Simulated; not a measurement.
Level of theory: DFT PBE, scalar-relativistic, plane waves, PAW. Settings: cutoff 420 eV, Γ-centred meshes no coarser than 0.19 Å⁻¹ for metals and 0.3 Å⁻¹ for insulators (2π included), Gaussian smearing.

All energies are static (0 K, no zero-point motion). Only the structures computed here compete, so a lower one can exist. The k mesh leaves about 4 meV/atom of noise in metals. No dispersion correction is applied, so the spacing between layers, chains or molecules is poorly fixed, and with it the volume and density (TiS2 R-3m). No run is spin-polarised.

6 distinct structures were compared, and 3 of them are shown here.

Problem. Order these relaxed structures of TiS2 by energy, lowest first, with the energy over the lowest of them.
A.

Space group Pn-3m:1 (No. 224). a = 5.246 Å, b = 5.246 Å, c = 5.246 Å, α = 90.00°, β = 90.00°, γ = 90.00°
```json
{"atom": "Ti", "site": "2a", "symmetry": "-43m", "x": "0.0000", "y": "0.0000", "z": "0.0000"}
{"atom": "S", "site": "4b", "symmetry": ".-3m", "x": "0.2500", "y": "0.2500", "z": "0.2500"}
```

B.

Space group R-3m:H (No. 166). a = 3.416 Å, b = 3.416 Å, c = 20.601 Å, α = 90.00°, β = 90.00°, γ = 120.00°
| atom | site | symmetry | x | y | z |
| --- | --- | --- | --- | --- | --- |
| Ti | 3a | -3m | 0.0000 | 0.0000 | 0.0000 |
| S | 6c | 3m | 0.6667 | 0.3333 | 0.0688 |

C.

Space group I4/mcm (No. 140). a = 5.685 Å, b = 5.685 Å, c = 5.769 Å, α = 90.00°, β = 90.00°, γ = 90.00°
| atom | site | symmetry | x | y | z |
| --- | --- | --- | --- | --- | --- |
| Ti | 4a | 422 | 0.0000 | 0.0000 | 0.2500 |
| S | 8h | m.2m | 0.1602 | 0.6602 | 0.0000 |

Solution. B (0 meV/atom), A (398 meV/atom), C (422 meV/atom).

Run times: 10 of the runs behind this (PBE cell relaxation; inputs of 3 to 32 atoms) took 6.5 s to 4.6 min of wall time each (median 71 s), on 1 to 4 threads of various Arm Neoverse and Intel Xeon processors (where recorded). Launch command of the longest: `dft run input.yaml --threads 1 --pin off --max-ram 2560MiB --backend cpu --events-out ev --progress --plain --runs-dir out`. Some hosts were shared, and the program was a development build.
